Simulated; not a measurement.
Runs of the program on CrBr2. The structure is monoclinic, space group C2/m (No. 12). Conventional cell: a = 7.489 Å, b = 3.662 Å, c = 6.507 Å, α = 90.00°, β = 96.41°, γ = 90.00°. Br (site symmetry m) has 2 Cr at 2.55 Å as nearest neighbours. Around Cr (site symmetry 2/m) lie 4 Br at 2.55 Å. The cell is a database's computed one.

| level | U | hubbard projectors | double counting | gap on the mesh (eV) | pressure (GPa) | moment (μB) | largest force (eV/Å) |
| --- | --- | --- | --- | --- | --- | --- | --- |
| PBEsol | - | - | - | 0.40 | -2.4 | 4.00 | 0.40 |
| PBEsol+U | Cr d U = 2 eV | ortho-atomic (the default) | fll (the default) | 1.16 | (a) | 4.00 | 0.22 |
| PBEsol+U | Cr d U = 6 eV | ortho-atomic (the default) | fll (the default) | 2.07 | (b) | 4.00 | 0.15 |
| PBEsol+U | Cr d U = 5 eV | ortho-atomic (the default) | fll (the default) | 1.89 | -0.2 | 4.00 | 0.09 |
| PBEsol+U | Cr d U = 4 eV | ortho-atomic (the default) | fll (the default) | 1.68 | -0.6 | 4.00 | 0.09 |
| PBEsol+U | Cr d U = 8 eV | ortho-atomic (the default) | fll (the default) | 2.42 | 1.0 | 4.00 | 0.29 |
| PBEsol+U | Cr d U = 3 eV | ortho-atomic (the default) | fll (the default) | 1.44 | -1.0 | 4.00 | 0.15 |
| PBEsol+U | Cr d U = 1 eV | ortho-atomic (the default) | fll (the default) | 0.81 | -1.9 | 4.00 | 0.31 |

Alike in all rows: task projected density of states; potentials or basis built-in PAW; spin collinear, ferromagnetic start; cell as given; k mesh 8 × 8 × 4; cutoff (eV) 420; smearing fermi-dirac 0.05 eV.

Estimate the missing entries.

(a) -1.5; (b) 0.2.

Caveats: this functional lacks dispersion, which binds the layers, so the pressure and a relaxed spacing across them are unreliable; the PAW data sets come from PBE, with cores solved anew for the run's functional, which leaves a small shift of forces and pressure; the density of states is complete only up to the lowest level of the last band computed; the magnetic or orbital state may not be the lowest (some runs).

A k mesh can miss the band edges, and the runs leave out spin-orbit coupling on Br.

Cost: 8 timed runs behind this (inputs of 3 atoms) took 15 to 50 s of wall time each (median 22 s), on 2 threads of Intel Xeon Platinum 8488C (Sapphire Rapids). Launch command: `dft run input.yaml --threads 2 --pin off --max-ram 5632MiB --backend cpu --events-out ev --progress --plain --runs-dir out`. The hosts were shared with other jobs. The program was a development build.
